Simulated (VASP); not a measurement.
**MoSe2: phonons with PBE+D3(BJ)**

MoSe2, a slab with vacuum:

```
CELL_PARAMETERS angstrom
3.28082 0.00000 0.00000
-1.64041 2.84128 0.00000
0.00000 0.00000 27.67500
ATOMIC_POSITIONS crystal
Se 0.33333 0.66667 0.32417
Se 0.33333 0.66667 0.44532
Se 0.66667 0.33333 0.55468
Se 0.66667 0.33333 0.67583
Mo 0.66667 0.33333 0.38474
Mo 0.33333 0.66667 0.61526
```

```json
{"Program": "VASP 6.6.1", "Task": "phonons", "Functional": "PBE", "Dispersion": "D3(BJ)", "Potentials or basis": "VASP PAW PBE potentials, release 64 (Se, Mo_sv)", "Cutoff": "600 eV", "k mesh": "12 × 12 × 1", "Occupations": "gaussian, width 0.03 eV", "Spin": "no spin polarisation", "By perturbation theory": "no", "Further INCAR settings": "ALGO = Normal; EDIFF = 1e-08; IBRION = 6; POTIM = 0.015; NSW = 1"}
```

- Highest phonon frequency at Γ, LO-TO splitting left out: 350 cm⁻¹
- Dispersion energy per atom: -0.410 eV

Phonon frequencies in cm⁻¹ (negative: imaginary):
```
              q point                                                     frequencies
(0.000, 0.000, 0.000)  0 0 0 21 21 35 165 165 166 166 238 241 282 282 282 282 349 350
```

It took 17 min on 4 MPI ranks on Intel(R) Xeon(R) 6975P-C (Granite Rapids), on a shared host, peak memory 1.1 GiB a rank.
